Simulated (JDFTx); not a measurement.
Crystal: MgSe.

```
CELL_PARAMETERS angstrom
0.00000 2.96893 2.96893
2.96893 0.00000 2.96893
2.96893 2.96893 0.00000
ATOMIC_POSITIONS crystal
Se 0.75000 0.75000 0.75000
Mg 0.00000 0.00000 0.00000
```

The cell comes from a database or a generator and needn't be the stable form of this composition.

- Program: JDFTx 1.7.0 (patched build)
- Task: single point
- Functional: PBE
- Potentials or basis: PseudoDojo-SR-PBE-0.5-standard
- Cutoff: 1170 eV
- Density cutoff: 9361 eV
- k mesh: 8 × 8 × 8
- Occupations: fermi-dirac, width 0.05 eV
- Spin: no spin polarisation

On this cell: pressure 1.4 GPa; largest force zero by symmetry; band gap on the k mesh 2.65 eV, direct.

The same run follows on a disturbed copy (atoms moved at random, drawn with an rms of 0.05 Å):

```xyz
2
Lattice="0.0000 2.9689 2.9689 2.9689 0.0000 2.9689 2.9689 2.9689 0.0000" Properties=species:S:1:pos:R:3 pbc="T T T"
Se    4.4598    4.4391    4.4406
Mg    0.0384    0.0098    0.0036
```

**Question.** What does the disturbed cell give?

**Answer.** The energy moves by +2.3 meV/atom; pressure 1.5 GPa; largest force 0.207 eV/Å; band gap on the k mesh 2.59 eV, direct.

Forces on the atoms (eV/Å):
```
Se   0.157  0.115  0.071
Mg  -0.157 -0.114 -0.071
```

Stress tensor (GPa, compression positive):
```
 1.45 -0.27 -0.42
-0.27  1.46 -0.57
-0.42 -0.57  1.47
```

Timing: of two timed runs behind this (PBE single point; inputs of 2 atoms), the shorter took 2.2 min of wall time and the longer 19 min, on one thread of Arm Neoverse V1. Launch command: `jdftx -c 1 -i MgSe.in -o MgSe.out`. The hosts were shared with other jobs.
